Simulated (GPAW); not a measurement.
# EuS (Fm-3m) in GPAW: a series of runs

The runs below take EuS through band structure, with LDA.

Program: GPAW 26.7.0. These are calculated values, not measurements. Logs are shortened: lines on timing, memory, paths and dates and some standing lists are left out, and cuts for length are marked. The log counts tension as positive stress, the text compression.

**What was measured.**

“Crystal-field mediated electronic transitions of EuS up to 35 GPa”, 2022, pmc:8786971 reports, for a powder of EuS at 300 K: band gap 1.72 eV (optical).

The results are compared with them further down.

## (1) Starting point

The structure is cubic, space group Fm-3m (No. 225). The conventional cell has a = 5.957 Å, b = 5.957 Å, c = 5.957 Å, α = 90.00°, β = 90.00°, γ = 90.00°. Around Eu (site symmetry m-3m) lie 6 S at 2.98 Å. S (site symmetry m-3m) is surrounded by 6 Eu at 2.98 Å.

## (2) Band structure, LDA, collinear spin, ferromagnetic start

The input, run.py:

```python
from ase.dft.bandgap import bandgap
from ase.io import read, write
from ase.units import Bohr, GPa
from gpaw import GPAW, PW
from gpaw.elf import elf_from_dft_calculation

atoms = read('POSCAR')
atoms.set_initial_magnetic_moments([7.0, 0.0])

calc = GPAW(mode=PW(800),
            xc='LDA',
            kpts={'size': (8, 8, 8), 'gamma': True},
            occupations={'name': 'fermi-dirac', 'width': 0.05},
            nbands=25,
            convergence={'density': 1e-05, 'energy': 1e-05},
            maxiter=150,
            txt='gpaw.txt')
atoms.calc = calc
energy = atoms.get_potential_energy()
forces = atoms.get_forces()
stress = atoms.get_stress()
calc.write('gs.gpw')
write('result.traj', atoms)
print(f'Energy: {energy:.6f} eV')
print('Forces (eV/A):')
print(forces.round(4))
print('Stress (GPa):', (stress / GPa).round(3))
print('Moments:', calc.get_magnetic_moments().round(3))
print('Fermi level:', round(calc.get_fermi_level(), 4), 'eV')
print(f'Gap: {bandgap(calc)[0]:.4f} eV, direct: {bandgap(calc, direct=True)[0]:.4f} eV')

# fields on the real-space grid
write('density.cube', atoms, data=calc.get_pseudo_density() * Bohr**3)
write('potential.cube', atoms, data=calc.get_electrostatic_potential())
write('spin.cube', atoms, data=(calc.get_pseudo_density(spin=0) - calc.get_pseudo_density(spin=1)) * Bohr**3)
write('elf.cube', atoms, data=elf_from_dft_calculation(calc).data)

path = atoms.cell.bandpath('GXWKGLUWLK,UX', npoints=100, eps=1e-4)
bs_calc = calc.fixed_density(kpts=path, symmetry='off', nbands=39,
                             convergence={'bands': 'CBM+6.0', 'eigenstates': 1e-6}, txt='bands.txt')
bs = bs_calc.band_structure()
bs.write('bs.json')
print(f'Gap on the path: {bandgap(bs_calc)[0]:.4f} eV')
```

The input, POSCAR:

```
EuS
1.0
    0.0000000000      2.9785000000      2.9785000000
    2.9785000000      0.0000000000      2.9785000000
    2.9785000000      2.9785000000      0.0000000000
Eu S
1 1
Direct
    0.0000000000      0.0000000000      0.0000000000
    0.5000000000      0.5000000000      0.5000000000
```

Potentials or basis: the program's PAW data sets (release 1.2.1) made for this functional, pw.

On the command line:

```sh
$ OMP_NUM_THREADS=1 python run.py
```

gpaw.txt:

```text
__  _  _
 | _ |_)|_||  |
 |__||  | ||/\| - 26.7.0

Input parameters:
  mode=PW(ecut=800.0),
  convergence={'density': 1e-05, 'energy': 1e-05},
  kpts=MonkhorstPack(size=(8, 8, 8), gamma=True),
  maxiter=150,
  nbands=25,
  occupations=Occupations(name='fermi-dirac', width=0.05),
  xc=XC(name='LDA')

Diagonalizing LCAO Hamiltonian
Converting LCAO to pw mode

                S

       Eu

Atoms  # Å, Bohr magnetons
|   | symbol |        x |        y |        z |    initial magnetic moments |
|---|--------|----------|----------|----------|-----------------------------|
| 0 |     Eu | 0.000000 | 0.000000 | 0.000000 | ( 0.0000,  0.0000,  7.0000) |
| 1 |      S | 2.978500 | 2.978500 | 2.978500 | ( 0.0000,  0.0000,  0.0000) |

Unit cell  # Å
| periodic |        x |        y |        z |  lengths |    angles |
|----------|----------|----------|----------|----------|-----------|
|      yes | 0.000000 | 2.978500 | 2.978500 | 4.212235 | 60.000000 |
|      yes | 2.978500 | 0.000000 | 2.978500 | 4.212235 | 60.000000 |
|      yes | 2.978500 | 2.978500 | 0.000000 | 4.212235 | 60.000000 |

Number of symmetries: 48
Symmetry operations  # r_c * U_cc + t_c -> r_c
|    | kind |            matrix            |
|----|------|------------------------------|
|  0 |  σ   |  1, 0, 0,  1, 0,-1,  1,-1, 0 |
|  1 |  C2  |  1, 0, 0,  1,-1, 0,  1, 0,-1 |
|  2 |  E   |  1, 0, 0,  0, 1, 0,  0, 0, 1 |
|  3 |  σ   |  1, 0, 0,  0, 0, 1,  0, 1, 0 |
|  4 |  C4  |  1, 0,-1,  1, 0, 0,  1,-1, 0 |
|  5 |  S6  |  1, 0,-1,  1,-1, 0,  1, 0, 0 |
|  6 |  σ   |  1, 0,-1,  0, 1,-1,  0, 0,-1 |
|  7 |  C3  |  1, 0,-1,  0, 0,-1,  0, 1,-1 |
|  8 |  S6  |  1,-1, 0,  1, 0, 0,  1, 0,-1 |
|  9 |  C4  |  1,-1, 0,  1, 0,-1,  1, 0, 0 |
| 10 |  C3  |  1,-1, 0,  0,-1, 1,  0,-1, 0 |
| 11 |  σ   |  1,-1, 0,  0,-1, 0,  0,-1, 1 |
| 12 |  σ   |  0, 1, 0,  1, 0, 0,  0, 0, 1 |
| 13 |  C4  |  0, 1, 0,  0, 1,-1, -1, 1, 0 |
| 14 |  C3  |  0, 1, 0,  0, 0, 1,  1, 0, 0 |
| 15 |  S6  |  0, 1, 0, -1, 1, 0,  0, 1,-1 |
| 16 |  C2  |  0, 1,-1,  1, 0,-1,  0, 0,-1 |
| 17 |  σ   |  0, 1,-1,  0, 1, 0, -1, 1, 0 |
| 18 |  S4  |  0, 1,-1,  0, 0,-1,  1, 0,-1 |
| 19 |  C4  |  0, 1,-1, -1, 1, 0,  0, 1, 0 |
| 20 |  C3  |  0, 0, 1,  1, 0, 0,  0, 1, 0 |
| 21 |  σ   |  0, 0, 1,  0, 1, 0,  1, 0, 0 |
| 22 |  S6  |  0, 0, 1,  0,-1, 1, -1, 0, 1 |
| 23 |  C4  |  0, 0, 1, -1, 0, 1,  0,-1, 1 |
| 24 |  S4  |  0, 0,-1,  1, 0,-1,  0, 1,-1 |
| 25 |  C3  |  0, 0,-1,  0, 1,-1,  1, 0,-1 |
| 26 |  C2  |  0, 0,-1,  0,-1, 0, -1, 0, 0 |
| 27 |  S6  |  0, 0,-1, -1, 0, 0,  0,-1, 0 |
| 28 |  S4  |  0,-1, 1,  1,-1, 0,  0,-1, 0 |
| 29 |  C4  |  0,-1, 1,  0, 0, 1, -1, 0, 1 |
| 30 |  C2  |  0,-1, 1,  0,-1, 0,  1,-1, 0 |
| 31 |  σ   |  0,-1, 1, -1, 0, 1,  0, 0, 1 |
| 32 |  C3  |  0,-1, 0,  1,-1, 0,  0,-1, 1 |
| 33 |  S6  |  0,-1, 0,  0, 0,-1, -1, 0, 0 |
| 34 |  S4  |  0,-1, 0,  0,-1, 1,  1,-1, 0 |
| 35 |  C2  |  0,-1, 0, -1, 0, 0,  0, 0,-1 |
| 36 |  C2  | -1, 1, 0,  0, 1, 0,  0, 1,-1 |
| 37 |  S6  | -1, 1, 0,  0, 1,-1,  0, 1, 0 |
| 38 |  S4  | -1, 1, 0, -1, 0, 1, -1, 0, 0 |
| 39 |  C3  | -1, 1, 0, -1, 0, 0, -1, 0, 1 |
| 40 |  S6  | -1, 0, 1,  0, 0, 1,  0,-1, 1 |
| 41 |  C2  | -1, 0, 1,  0,-1, 1,  0, 0, 1 |
| 42 |  C3  | -1, 0, 1, -1, 1, 0, -1, 0, 0 |
[... 101 lines left out ...]

    Using partial waves for S as LCAO basis

Reference energy: -305704.514845  # eV

eigensolver:
  PPCG
  Converge bands: occupied
  niter=2

density mixing:
  MSR1-Mixer
  Pratt-step length: 0.05
  Maximum mixing coefficient: 0.75
  Old densities: 10
  SVD Regularization: 0.005
  Good broyden scale: 1.0
  Trust region scale: 1.0
  Backstep threshold: 4.0
  History deletion threshold: 6.0
  Fourier metric: weight=20.0, sigma=0.015

occupation numbers:
  Fermi-Dirac:
    width: 0.0500  # eV

poisson solver:
  ecut: 6400.0  # eV

xc functional:
  name: None

convergence criteria:
- Maximum integral of absolute [dens]ity change: 1e-05 electrons / valence electron
- Maximum [total energy] change in last 3 cyles: 1e-05 eV / valence electron
- Maximum integral of absolute [eigenst]ate change: 4e-08 eV^2 / valence electron
maximum number of iterations: 150

SCF iterations
|iter     | |      energy | eigst |  dens |  magmom |
|---------|-|-------------|-------|-------|---------|
|iter:   1| |  -20.209278 | -0.47 |       |  +7.0093|
|iter:   2| |  -19.414698 | -1.58 | -0.83 |  +6.9646|
|iter:   3| |  -19.266797 | -2.36 | -1.17 |  +6.9522|
|iter:   4| |  -19.186761 | -1.94 | -1.31 |  +6.9372|
|iter:   5| |  -19.170277 | -3.65 | -1.39 |  +6.9319|
|iter:   6| |  -19.142387 | -2.73 | -1.50 |  +6.9276|
|iter:   7| |  -19.149874 | -2.92 | -1.91 |  +6.9485|
|iter:   8| |  -19.141556 | -3.44 | -1.82 |  +6.9573|
|iter:   9| |  -19.141262 | -3.91 | -2.27 |  +6.9632|
|iter:  10| |  -19.141374 | -5.44 | -3.02 |  +6.9633|
|iter:  11| |  -19.141409c| -6.70 | -3.44 |  +6.9623|
|iter:  12| |  -19.141412c| -7.89c| -4.34 |  +6.9622|
|iter:  13| |  -19.141414c| -8.12c| -4.82 |  +6.9621|
|iter:  14| |  -19.141414c| -8.71c| -5.73c|  +6.9621|

Converged in 14 steps
Energy contributions relative to reference atoms: (reference = -305704.514845)

Energy contributions:
  Kinetic:           9.909857
  Coulomb:         -10.164048
  Zero:              0.231903
  External:          0.000000
  Xc:              -19.113281
  Entropy:          -0.011691
  Spinorbit:         0.000000
  ----------------------------
  Free energy:     -19.147259
  Extrapolated:    -19.141414

dipole moment: (-32.922774, -32.922774, -32.922774)  # |e|*Ang

Total magnetic moment: (0.000000, 0.000000, 6.962091)

Local magnetic moments
|        x |        y |         z |
|----------|----------|-----------|
| 0.000000 | 0.000000 |  6.611563 |  # Eu   0
| 0.000000 | 0.000000 | -0.050091 |  # S    1

Fermi level: 7.695
Eigenvalues  # (at kpt = [0.000, 0.000, 0.000])
| band index |      eig [eV] | occ [0-1] |      eig [eV] | occ [0-1] |
|------------|---------------|-----------|---------------|-----------|
|          0 |       -33.666 |     1.000 |       -30.756 |     1.000 |
|        ... |               |           |               |           |
|          2 |       -12.382 |     1.000 |       -10.178 |     1.000 |
|          3 |       -12.382 |     1.000 |       -10.178 |     1.000 |
|          4 |        -5.669 |     1.000 |        -5.638 |     1.000 |
|          5 |         5.006 |     1.000 |         5.198 |     1.000 |
|          6 |         5.006 |     1.000 |         5.198 |     1.000 |
|          7 |         5.006 |     1.000 |         5.198 |     1.000 |
[... 8 lines left out ...]
|         16 |         8.753 |     0.000 |        11.953 |     0.000 |
|         17 |         8.753 |     0.000 |        11.953 |     0.000 |
|        ... |               |           |               |           |
|         24 |        20.311 |     0.000 |        21.043 |     0.000 |

No gap
No difference between direct/indirect transitions

Forces  # eV/Ang
|       x |       y |        z |
|---------|---------|----------|
| 0.00000 | 0.00000 | -0.00000 |  # Eu   0
| 0.00000 | 0.00000 |  0.00000 |  # S    1

Stress tensor  # eV/Ang^3
|        x |         y |         z |
|----------|-----------|-----------|
| 0.045625 |  0.000000 |  0.000000 |
| 0.000000 |  0.045625 | -0.000000 |
| 0.000000 | -0.000000 |  0.045625 |

# Writing to gs.gpw (mode='')
```

bands.txt:

```text
Diagonalizing LCAO Hamiltonian
Converting LCAO to pw mode
convergence criteria:
- Maximum integral of absolute [eigenst]ate change: 1e-06 eV^2 / valence electron
maximum number of iterations: 150

SCF iterations
|iter     | |      energy | eigst |  dens |  magmom |
[... 107 lines left out ...]
         [0.3875    , 0.3875    , 0.725     ],
         [0.375     , 0.375     , 0.75      ],
         [0.625     , 0.25      , 0.625     ],
         [0.60416667, 0.20833333, 0.60416667],
         [0.58333333, 0.16666667, 0.58333333],
         [0.5625    , 0.125     , 0.5625    ],
         [0.54166667, 0.08333333, 0.54166667],
         [0.52083333, 0.04166667, 0.52083333],
         [0.5       , 0.        , 0.5       ]])),
  maxiter=150,
  nbands=39,
  occupations=Occupations(name='fermi-dirac', width=0.05),
  symmetry=Symmetry(point_group=False, time_reversal=False),
  xc=XC(name='LDA')
```

It took 5.7 min on 1 thread of Arm Neoverse V1, shared host; peak memory 0.75 GiB.

What came out:

```yaml
Free_energy: -19.1473 eV
Pressure: -7.3 GPa
Band_gap_along_the_path: none (metal or under the smearing width)
Net_moment: 6.96 μB per cell
Site_moments: Eu +6.61; S -0.05 μB
```

Levels at the corners of the path, in eV from the Fermi level:
Spin up:
```tsv
point	band 12	band 13	band 14	band 15	band 16	band 17	band 18	band 19
Γ	-0.26	0.04	0.04	0.04	0.75	1.06	1.06	1.06
X	-0.33	-0.33	-0.29	-0.10	-0.10	3.08	3.13	4.49
W	-0.34	-0.31	-0.29	-0.25	1.92	1.92	3.51	3.94
K	-0.33	-0.32	-0.29	-0.22	0.79	3.66	3.99	4.06
Γ	-0.26	0.04	0.04	0.04	0.75	1.06	1.06	1.06
L	-0.32	-0.32	-0.29	-0.26	2.96	3.24	3.64	3.64
U	-0.33	-0.32	-0.29	-0.22	0.79	3.66	3.99	4.06
W	-0.34	-0.31	-0.29	-0.25	1.92	1.92	3.51	3.94
L	-0.32	-0.32	-0.29	-0.26	2.96	3.24	3.64	3.64
K	-0.33	-0.32	-0.29	-0.22	0.79	3.66	3.99	4.06
U	-0.33	-0.32	-0.29	-0.22	0.79	3.66	3.99	4.06
X	-0.33	-0.33	-0.29	-0.10	-0.10	3.08	3.13	4.49
```
Spin down:
```
point  band 5  band 6  band 7  band 8  band 9  band 10  band 11  band 12
    Γ  -13.33   -2.50   -2.50   -2.50    1.18     1.72     1.72     1.72
    X  -12.98   -3.68   -2.86   -2.86   -0.30     3.70     3.91     3.95
    W  -12.74   -3.89   -3.47   -3.47    2.10     2.10     3.95     4.04
    K  -12.75   -3.89   -3.60   -3.27    1.01     3.53     3.88     3.95
    Γ  -13.33   -2.50   -2.50   -2.50    1.18     1.72     1.72     1.72
    L  -12.35   -5.13   -3.66   -3.66    2.68     3.81     3.81     3.92
    U  -12.75   -3.89   -3.60   -3.27    1.01     3.53     3.88     3.95
    W  -12.74   -3.89   -3.47   -3.47    2.10     2.10     3.95     4.04
    L  -12.35   -5.13   -3.66   -3.66    2.68     3.81     3.81     3.92
    K  -12.75   -3.89   -3.60   -3.27    1.01     3.53     3.88     3.95
    U  -12.75   -3.89   -3.60   -3.27    1.01     3.53     3.88     3.95
    X  -12.98   -3.68   -2.86   -2.86   -0.30     3.70     3.91     3.95
```

Caveat: one-centre terms of the f shell are cut off; spin-orbit coupling is left out, which moves the levels of the heavy elements; a cell with one magnetic atom can't hold antiferromagnetic order, which such compounds often take; without U or exact exchange the f levels are misplaced, which can close gaps and shift moments and volumes. The state reached can hang on the start; a lower one may exist.

## (3) Band structure, LDA, collinear spin, ferromagnetic start, spin-orbit coupling

Edit run.py of step 2 so:

```diff
@@ -1,6 +1,7 @@
+import numpy as np
 from ase.dft.bandgap import bandgap
 from ase.io import read, write
-from ase.units import Bohr, GPa
+from ase.units import GPa
 from gpaw import GPAW, PW
-from gpaw.elf import elf_from_dft_calculation
+from gpaw.spinorbit import soc_eigenstates
 
@@ -31,8 +32,2 @@
 
-# fields on the real-space grid
-write('density.cube', atoms, data=calc.get_pseudo_density() * Bohr**3)
-write('potential.cube', atoms, data=calc.get_electrostatic_potential())
-write('spin.cube', atoms, data=(calc.get_pseudo_density(spin=0) - calc.get_pseudo_density(spin=1)) * Bohr**3)
-write('elf.cube', atoms, data=elf_from_dft_calculation(calc).data)
-
 path = atoms.cell.bandpath('GXWKGLUWLK,UX', npoints=100, eps=1e-4)
@@ -43 +38,7 @@
 print(f'Gap on the path: {bandgap(bs_calc)[0]:.4f} eV')
+
+soc = soc_eigenstates(bs_calc, theta=0, phi=0)
+np.savetxt('soc_bands.dat', soc.eigenvalues(), fmt='%.4f')
+mesh = soc_eigenstates('gs.gpw', theta=0, phi=0)
+np.savetxt('soc_mesh.dat', mesh.eigenvalues(), fmt='%.4f')
+print('Fermi level with spin-orbit coupling:', round(mesh.fermi_level, 4), 'eV')
```

POSCAR is that of step 2.

Potentials or basis: the program's PAW data sets (release 1.2.1) made for this functional, pw.

On the command line:

```sh
$ OMP_NUM_THREADS=1 python run.py
```

It took 5.7 min on 1 thread of Arm Neoverse V1, shared host; peak memory 0.85 GiB.

Results (log left out):

| Quantity | Value |
| --- | --- |
| Free energy | -19.1473 eV |
| Pressure | -7.3 GPa |
| Band gap along the path | none (metal or under the smearing width) |
| Net moment | 6.96 μB per cell |
| Site moments | Eu +6.61; S -0.05 μB |

Levels at the corners of the path, in eV from the Fermi level:
| point | band 21 | band 22 | band 23 | band 24 | band 25 | band 26 |
| --- | --- | --- | --- | --- | --- | --- |
| Γ | -0.11 | -0.09 | 0.12 | 0.65 | 0.91 | 0.94 |
| X | -0.41 | -0.36 | -0.21 | -0.16 | -0.15 | 2.97 |
| W | -0.34 | -0.27 | -0.18 | 1.80 | 1.80 | 2.00 |
| K | -0.36 | -0.26 | -0.18 | 0.70 | 0.90 | 3.44 |
| Γ | -0.11 | -0.09 | 0.12 | 0.65 | 0.91 | 0.94 |
| L | -0.37 | -0.26 | -0.17 | 2.57 | 2.84 | 3.12 |
| U | -0.36 | -0.23 | -0.18 | 0.68 | 0.90 | 3.39 |
| W | -0.34 | -0.27 | -0.18 | 1.80 | 1.80 | 2.00 |
| L | -0.37 | -0.26 | -0.17 | 2.57 | 2.84 | 3.12 |
| K | -0.36 | -0.26 | -0.18 | 0.70 | 0.90 | 3.44 |
| U | -0.36 | -0.23 | -0.18 | 0.68 | 0.90 | 3.39 |
| X | -0.41 | -0.36 | -0.21 | -0.16 | -0.15 | 2.97 |

Caveat: one-centre terms of the f shell are cut off; spin-orbit coupling was added after a scalar SCF, so levels and gaps hold it while energy, forces, pressure and moments don't; this program's spin-orbit splittings come out too wide for heavy elements; a cell with one magnetic atom can't hold antiferromagnetic order, which such compounds often take; without U or exact exchange the f levels are misplaced, which can close gaps and shift moments and volumes. The state reached can hang on the start; a lower one may exist.

## (4) How close it comes

Step 2. Measured gap of EuS: 1.72 eV (optical; 300 K; powder; “Crystal-field mediated electronic transitions of EuS up to 35 GPa”, 2022, pmc:8786971). This calculation gives 0.00 eV (-1.72 eV). So large a miss can be the level of theory's own, or it may mean another phase, state or a wrong row. Spin-orbit coupling on Eu is left out. The value is that of LDA, without temperature or zero-point motion. Semilocal functionals fall short of measured gaps as a rule. The run's magnetic order (collinear spin, ferromagnetic start) needn't be the measured crystal's.

Step 3. Against the measured gap of EuS, 1.72 eV (optical; 300 K; powder; “Crystal-field mediated electronic transitions of EuS up to 35 GPa”, 2022, pmc:8786971), the calculated 0.00 eV is off by -1.72 eV. So large a miss can be the level of theory's own, or it may mean another phase, state or a wrong row. The value is that of LDA, without temperature or zero-point motion. Semilocal functionals fall short of measured gaps as a rule. The run's magnetic order (collinear spin, ferromagnetic start, spin-orbit coupling) needn't be the measured crystal's.
